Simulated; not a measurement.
The system is Hf2S.

```
CELL_PARAMETERS angstrom
3.37427 0.00000 0.00000
-1.68714 2.92221 0.00000
0.00000 0.00000 11.71741
ATOMIC_POSITIONS crystal
Hf 0.33333 0.66667 0.10019
Hf 0.66667 0.33333 0.60019
Hf 0.33333 0.66667 0.39981
Hf 0.66667 0.33333 0.89981
S 0.00000 0.00000 0.25000
S 0.00000 0.00000 0.75000
```

The cell comes from a database or a generator and needn't be the stable form of this composition.

| Quantity | Value |
| --- | --- |
| Program | unnamed code |
| Task | single point |
| Functional | PBE |
| Potentials or basis | built-in PAW |
| Cutoff | 420 eV (not typed: the program's choice for these potentials) |
| k mesh | 9 × 9 × 3 |
| Occupations | fermi-dirac, width 0.05 eV |
| Spin | no spin polarisation |

On this cell: pressure 2.2 GPa; largest force 0.048 eV/Å; band gap on the k mesh none (metal or under the smearing width).

The same run follows on a disturbed copy (atoms moved at random, drawn with an rms of 0.05 Å):

```
Hf S
1.0
     3.37427    0.00000    0.00000
    -1.68714    2.92221    0.00000
     0.00000    0.00000   11.71741
Hf S
4 2
Direct
  0.34133 0.65976 0.10036
  0.66935 0.34297 0.60221
  0.32641 0.66904 0.39462
  0.65348 0.33976 0.90242
  0.98357 0.99616 0.24823
  0.99348 0.98250 0.75179
```

Problem. What changes?

Solution. The energy (extrapolated to zero smearing) moves by +14.0 meV/atom; pressure 2.5 GPa; largest force 0.677 eV/Å; band gap on the k mesh none (metal or under the smearing width).

Forces on the atoms (eV/Å):
```
Hf  -0.538  0.084  0.108
Hf  -0.033 -0.333 -0.381
Hf  -0.009 -0.079  0.672
Hf   0.387 -0.331 -0.400
S    0.403  0.100  0.004
S   -0.211  0.560 -0.003
```

Stress tensor (GPa, compression positive):
```
1.77 0.35 0.18
0.35 2.23 0.14
0.18 0.14 3.39
```

Of two timed runs behind this (PBE single point; inputs of 6 atoms), the shorter took 5.9 s of wall time and the longer 51 s, on 2 threads of AMD EPYC 7R43 (Zen 3). Launch command: `dft run input.yaml --threads 2 --pin off --max-ram 5120MiB --backend cpu --events-out ev --progress --plain --runs-dir out`. The hosts were shared with other jobs. The program was a development build.
